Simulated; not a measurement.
# RhTe2: the cost of one run

Computed with an electronic-structure code (DFT LDA+U (U_eff = 7 eV on Rh d), plane waves, PAW, unless a step's input says otherwise).

The COD entry's cell or inner coordinates are ideal or old and differ from later refinements, so a difference from it is no clean test against experiment.

### Step 1. The structure to begin with

Symmetry: P-3m1, No. 164, trigonal system. Conventional cell: a = 3.920 Å, b = 3.920 Å, c = 5.410 Å, α = 90.00°, β = 90.00°, γ = 120.00°. Around Te (site symmetry 3m) lie 3 Rh at 2.64 Å. Rh (site symmetry -3m) is surrounded by 6 Te at 2.64 Å.

As a file:

```
Te Rh
1.0
     3.92000    0.00000    0.00000
    -1.96000    3.39482    0.00000
     0.00000    0.00000   10.82000
Te Rh
4 2
Direct
  0.33333 0.66667 0.12500
  0.66667 0.33333 0.37500
  0.33333 0.66667 0.62500
  0.66667 0.33333 0.87500
  0.00000 0.00000 0.00000
  0.00000 0.00000 0.50000
```

Magnetic order typed: antiferromagnetic, doubled cell 0 0 1/2.

An earlier series on this cell reached its lowest free state from «natural orbitals of the symmetric run, filled by rank», perhaps among other starts (it ended without moments).

### Step 2. From atoms, default search

Input file input.yaml:

```yaml
crystal:
  lattice:
    - [3.91999974, 0.0, 0.0]
    - [-1.95999987, 3.39481935, 0.0]
    - [0.0, 0.0, 10.81999878]
  atoms:
    - { symbol: Te, position: [0.3333333333, 0.6666666667, 0.125] }
    - { symbol: Te, position: [0.6666666667, 0.3333333333, 0.375] }
    - { symbol: Rh, position: [0.0, 0.0, 0.0], spin: 5.0 }
    - { symbol: Te, position: [0.3333333333, 0.6666666667, 0.625] }
    - { symbol: Te, position: [0.6666666667, 0.3333333333, 0.875] }
    - { symbol: Rh, position: [0.0, 0.0, 0.5], spin: -5.0 }
basis:
  ecutwfc: 420
  ecutrho_ratio: 4
kpoints:
  mp_grid: { grid: [6, 6, 2] }
hamiltonian:
  xc: lda
  hubbard:
    sites: [{ site: 2, l: d, u_eff: 7.0 }, { site: 5, l: d, u_eff: 7.0 }]
scf:
  occupations: { method: gaussian, width: 0.05 }
output:
  forces: true
  stress: true
  eigenvalues: true
  populations: true
  hubbard: { sites: [{ site: 2, l: d }, { site: 5, l: d }] }
  write_density: true
  write_potential: true
  elf: true
  volumetric_format: npy
magnetization:
  spin_polarized: true
```

Launch:

```bash
$ dft run input.yaml --threads 4 --pin off --max-ram 6144MiB --backend cpu --events-out ev --progress --plain --runs-dir out
```

Q: Estimate wall time and peak memory on 4 threads of Arm Neoverse V1, shared host.

About 40 s, with a peak of 0.94 GiB.
